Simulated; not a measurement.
**TiO: the effect of target pressure**

Crystal: TiO.

```xyz
2
Lattice="3.0310 0.0000 0.0000 -1.5155 2.6249 0.0000 0.0000 0.0000 3.2377" Properties=species:S:1:pos:R:3 pbc="T T T"
Ti    1.5155    0.8750    0.0000
O     0.0000    0.0000    1.6188
```

Alike in all runs:

* Program: an electronic-structure code
* Task: relaxation of cell and atoms
* Functional: PBEsol
* Potentials or basis: built-in PAW
* Cutoff: 420 eV (not typed: the program's choice for these potentials)
* k mesh: 10 × 10 × 8
* Occupations: fermi-dirac, width 0.05 eV
* Spin: no spin polarisation

Each run relaxes the cell or the atoms first.

| target pressure | relaxed volume (Å³/atom) |
| --- | --- |
| 0 GPa | 9.41 |
| 2 GPa | 9.34 |
| 5 GPa | 9.24 |
| 10 GPa | 9.08 |
| 20 GPa | ? |
| 30 GPa | 8.56 |

Question: What does the run with target pressure 20 GPa give?

Answer: Relaxed volume 8.80 Å³/atom.

Worked out: In Murnaghan's law V^(-B') rises as a straight line in P. The other rows fit best with B' = 3.9, V0 = 9.41 Å³/atom and B0 = 262 GPa, which gives 8.80 Å³/atom at 20 GPa, against the run's 8.80.

Caveats: the volume moved by over 15 %; the plane-wave basis is chosen anew once the cell has moved, so the energies of steps on either side of that aren't comparable; the PAW data sets come from PBE, with cores solved anew for the run's functional, which leaves a small shift of forces and pressure.

Run times: 6 timed runs behind this (PBEsol cell relaxation; inputs of 2 atoms) took 10 to 12 s of wall time each (median 12 s), on 2 threads of Arm Neoverse V2. Launch command: `dft run input.yaml --threads 2 --pin off --max-ram 5632MiB --backend cpu --events-out ev --progress --plain --runs-dir out`. The hosts were shared, so the times are rough. The program was a development build.
